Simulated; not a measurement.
## Stress against strain in SnSe

```yaml
crystal:
  lattice:
    - [0.00000, 3.01000, 3.01000]
    - [3.01000, 0.00000, 3.01000]
    - [3.01000, 3.01000, 0.00000]
  atoms:
    - { symbol: Sn, position: [0.00000, 0.00000, 0.00000] }
    - { symbol: Se, position: [0.50000, 0.50000, 0.50000] }
```

Atoms are numbered in the order listed.

The cell is COD entry 9008725, as deposited and not checked against the literature; nothing was relaxed.

Spin–orbit coupling is left out, though it moves levels of the heavy atoms by tenths of an eV or more.

All numbers below come from an electronic-structure code, DFT, PBE, all-electron LAPW, scalar-relativistic.

Sampling and basis: a Γ-centred 9×9×9 k mesh, Fermi–Dirac smearing of 0.02 eV, basis error target 0.25 meV/atom, no spin polarisation.

The strain is applied along the Cartesian axes of the cell as listed (the other components stay zero). Fractional coordinates are held (clamped ions).

σ is the change of stress from the unstrained cell, whose pressure is 1.03 GPa (positive in compression); in σ tension is positive, so slopes are stress–strain coefficients at that pressure.

Only quantities that a quadratic follows smoothly over the whole series are listed; rougher ones are left out.

```tsv
εzz	σzz (GPa)	σxx (GPa)
-0.0300	-4.85	-0.37
-0.0200	-3.04	-0.25
-0.0100	-1.43	-0.12
0.0000	0.00	0.00
0.0200	2.37	0.24
0.0300	3.34	0.37
```

(1) Fit the series and read off the stiffness at zero strain.

(2) One run, at εzz = 0.0100, is withheld. Predict its row.

## Answers

(1) Least-squares fits y = p0 + p1 x + p2 x² to the rows give σzz (GPa): p1 = 136, p2 = -850; σxx (GPa): p1 = 12.3, p2 = -0.71. So C11 = 136 GPa and C12 = 12 GPa, which gives B = (C11 + 2 C12)/3 = 53 GPa.

(2) The fits give 1.28, 0.12; the run gave 1.26, 0.12.

Cost: 7 timed runs behind this (inputs of 2 atoms) took 13 to 32 s of wall time each (median 17 s), on one thread of Intel Xeon 6975P-C (Granite Rapids) or Intel Xeon Platinum 8488C (Sapphire Rapids), where recorded. Some hosts were shared with other jobs. The program was a development build.
